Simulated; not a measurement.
The system is BAs.

```
CELL_PARAMETERS angstrom
0.11011 2.41642 2.51497
2.28637 0.09134 2.53374
2.26758 2.41640 0.11014
ATOMIC_POSITIONS crystal
B 0.01601 0.98428 0.98121
As 0.73399 0.76572 0.76879
```

The cell isn't the ideal one: all atoms moved at random, sigma 0.1 Å a component, cell strained at random, sigma 0.06.

* Program: an electronic-structure code
* Task: relaxation of cell and atoms
* Functional: r2SCAN
* Potentials or basis: built-in PAW
* Cutoff: 500 eV (not typed: the program's choice for these potentials)
* k mesh: 10 × 10 × 10
* Occupations: fermi-dirac, width 0.05 eV
* Spin: no spin polarisation

At the start: volume 12.99 Å³/atom.

Problem. Where does the relaxation end?

Solution. It ends after 6 steps and the volume is 13.68 Å³/atom (+5.4 %); space group F-43m (No. 216, to 0.05 Å).

The path:
```
step  energy change (eV)  largest force (eV/Å)  volume (Å³)
   1              0.0000                2.4073        25.98
   2             -0.3421                0.7395        26.85
   3             -0.3835                0.2388        27.32
   4             -0.3899                0.0042        27.36
   5             -0.3899                0.0001        27.37
   6             -0.3903                0.0001        27.37
```

Final structure:
```yaml
crystal:
  lattice:
    - [0.00005, 2.39194, 2.39201]
    - [2.39171, 0.00006, 2.39201]
    - [2.39169, 2.39192, 0.00007]
  atoms:
    - { symbol: B, position: [0.00000, 0.00000, 0.00000] }
    - { symbol: As, position: [0.75000, 0.75000, 0.75000] }
```

Caveat: the plane-wave basis is chosen anew once the cell has moved, so the energies of steps on either side of that aren't comparable; the PAW data sets come from PBE, with cores solved anew for the run's functional, which leaves a small shift of forces and pressure.

Cost: the r2SCAN cell relaxation behind this (2 atoms in its input) took 2.3 min (wall time) on 2 threads of Intel Xeon at 2.7 GHz, with a peak memory of 0.7 GiB. The command was `dft run input.yaml --threads 2 --pin off --max-ram 5632MiB --backend cpu --events-out ev --progress --plain --runs-dir out`. The host was shared, and the program was a development build.
